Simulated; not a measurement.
Simulated. Plane-wave DFT: an element X is put into a periodic supercell of the crystal below and the atoms relax. X is one of the candidates, and is told by the neutral defect's formation energy over the elements (uncorrected), its moments where the run had spin, and its relaxed neighbours, eight at most.

```
cell
1.0
     0.0000    2.1268    2.1268
     2.1268    0.0000    2.1268
     2.1268    2.1268    0.0000
Mg O
1 1
Direct
  0.0000 0.0000 0.0000
  0.5000 0.5000 0.5000
```

host atoms in supercell: 32
functional: PBE
wave cutoff: 420 eV
k mesh: 2, 2, 2
k shift: 0.5, 0.5, 0.5 mesh steps
gaussian smearing: 0.02 eV
start displacement: 0 angstrom
electrons started on: no chosen atoms
candidate elements: C, F, Ca, Br, Sr, Y
found formation energy: 0.472 eV
found largest move from host sites: 0.099 angstrom

```tsv
supercell vector	supercell times a (host cell vectors)	supercell times b (host cell vectors)	supercell times c (host cell vectors)
A	-1	3	-1
B	3	-1	-1
C	-1	-1	-1
```

| change element | change kind | change place a (host cell vectors) | change place b (host cell vectors) | change place c (host cell vectors) |
| --- | --- | --- | --- | --- |
| X | on Mg | 2 | 0 | -1 |

```
found neighbour element  found neighbour distance (angstrom)
                      O                                2.226
                      O                                2.226
                      O                                2.226
                      O                                2.226
                      O                                2.226
                      O                                2.226
```

Which element is X?

Ca.

Caveats: the atoms kept the symmetry of the start, so a distorted state could lie lower; the supercell is small.

Time and hardware: 4 timed runs behind this (inputs of 2 to 32 atoms) took 0.62 to 7.4 s of wall time each, on 8 threads of Arm Neoverse V1. Among them: PBE cell relaxation (2 atoms), 1.8 s; PBE single point (32 atoms), 2.1 s; PBE relaxation (32 atoms), 7.4 s. Launch command: `dft run input.yaml --threads 8 --pin off --max-ram 16384MiB --backend cpu --events-out ev --progress --plain --runs-dir out`. The times give a sense of scale, and aren't a controlled comparison. The machines were shared, so the times are rough. The program was a development build.
